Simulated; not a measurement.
**Property card for Y2C**

Computed with an electronic-structure code, DFT PBEsol, scalar-relativistic, plane waves, PAW.

Cutoff 420 eV; k points 12×12×12 on the computed 3-atom cell (Γ-centred); Gaussian smearing, width 0.10 eV; no spin polarisation.

The structure is relaxed at this level of theory with its symmetry kept. Whether it is the stable form of this composition wasn't checked.

Symmetry: R-3m, No. 166, trigonal system. Conventional cell: a = 3.563 Å, b = 3.563 Å, c = 18.264 Å, α = 90.00°, β = 90.00°, γ = 120.00°. Y (site symmetry 3m) has 3 C at 2.45 Å as nearest neighbours. C (site symmetry -3m) is surrounded by 6 Y at 2.45 Å.

* Volume per atom: 22.31 Å³
* Formation energy from the elements' standard states (uncorrected): -0.326 eV/atom
* Kohn–Sham band gap: none (metal)
* Density of states at the Fermi level: 3.51 states/eV per cell
* Löwdin character within 0.5 eV of the Fermi level: Y 4d 79 %, Y 5s 8 %, unprojected 4 %
* Bulk modulus: 60 GPa
* Its pressure derivative: 4.5

Cost: 6 runs of about 7 core-minutes in all, on Arm Neoverse V1 (shared hosts).